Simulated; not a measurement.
Crystal: MnAu.

```
Au Mn
1.0
     3.20776    0.00000    0.00000
     0.00000    3.20776    0.00000
     0.00000    0.00000    3.20776
Au Mn
1 1
Direct
  0.00000 0.00000 0.00000
  0.50000 0.50000 0.50000
```

The cell comes from a database or a generator and needn't be the stable form of this composition.

Program: an electronic-structure code. Alike in all runs: task density of states; potentials or basis all-electron LAPW, scalar-relativistic; spin collinear, ferromagnetic start; cell as given; k mesh 8 × 8 × 8; cutoff (eV) 252; smearing fermi-dirac 0.05 eV; basis error allowed 0.001 eV/atom.

Task: Order these runs on this cell by their pressure, lowest first.
A. level PBEsol+U; U Au d U = 6 eV, Mn d U = 6 eV
B. level PBEsol
C. level PBEsol+U; U Au d U = 2 eV, Mn d U = 2 eV
D. level PBEsol+U; U Au d U = 8 eV, Mn d U = 8 eV
E. level PBEsol+U; U Au d U = 4 eV, Mn d U = 4 eV

Result: B (-6.0 GPa), C (0.9 GPa), E (7.0 GPa), A (11.1 GPa), D (15.2 GPa).

Caveats: the magnetic state may not be the lowest (some runs); U is the effective U less J, on atomic orbitals that reach past the spheres (some runs); the U is typed as a test and isn't derived for this compound (some runs).

Run times: 5 timed runs behind this (inputs of 2 atoms) needed 18 to 24 s of wall time each (median 24 s), on 2 threads of Arm Neoverse V1. Launch command: `dft run input.yaml --threads 2 --pin off --max-ram 6144MiB --backend cpu --events-out ev --progress --plain --runs-dir out`. The hosts were shared with other jobs. The program was a development build.
